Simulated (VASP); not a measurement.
GeS, 4 atoms in the cell. It takes space group Cmcm (No. 63, orthorhombic). The conventional cell has a = 3.832 Å, b = 10.615 Å, c = 3.820 Å, α = 90.00°, β = 90.00°, γ = 90.00°. Ge (site symmetry m2m) has 5 S at 2.38 to 2.71 Å as nearest neighbours. S (site symmetry m2m) is surrounded by 5 Ge at 2.38 to 2.71 Å. Measurements of this composition are mostly on another form, of space group No. 62.

```yaml
Program: VASP 6.6.1
Task: single point
Functional: PBE
Dispersion: D3(BJ)
Potentials_or_basis: VASP PAW PBE potentials, release 64 (Ge_d, S)
Cutoff: 520 eV
k_mesh: 10 × 10 × 10
Occupations: gaussian, width 0.02 eV
Spin: no spin polarisation
Dipole_correction: no
Further_INCAR_settings: ALGO = Fast; EDIFF = 1e-06; NBANDS = 28
```

Potentials or basis: VASP PAW PBE potentials, release 64 (Ge_d, S).

The run is started by

```sh
$ cat potpaw_PBE.64/Ge_d/POTCAR potpaw_PBE.64/S/POTCAR > POTCAR
$ mpirun -np 1 vasp_std > vasp.out
```

Hardware: 1 thread of Intel(R) Xeon(R) Platinum 8488C (Sapphire Rapids), with other jobs on the host.

Question: Estimate the wall time of this run.

Answer: It took 8.7 min on 1 thread of Intel(R) Xeon(R) Platinum 8488C (Sapphire Rapids), with other jobs on the host, peak memory 0.46 GiB. Counts: scf iterations 14, k points 186.
